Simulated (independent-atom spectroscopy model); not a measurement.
k-ratios are calculated against notional pure-element standards by Monte Carlo with 8000 tracks; absorption is included, secondary fluorescence is not, and H to Be give no line.

Question: At 10 keV and take-off angle 40° a compound of density 7.86 g/cm³ gives the k-ratios Ta Mα 0.306, In Lα 0.242, Se Lα 0.326. It holds only these elements. What is its simplest formula?

Answer: The composition follows by iterating the matrix correction: TaInSe₂, with mass fractions Ta 39.9 %, In 25.3 %, Se 34.8 %. The matrix corrections, mass fraction over k-ratio, are Ta 1.30, In 1.05, Se 1.07; the escaping fractions of the generated X-rays are Ta 0.71, In 0.89, Se 0.75.

Run: 0.43 s of CPU time on 1 thread of Intel(R) Xeon(R) Processor @ 2.60GHz (shared host), peak memory 0.87 GiB. The time includes the standards where they had not yet been cached.
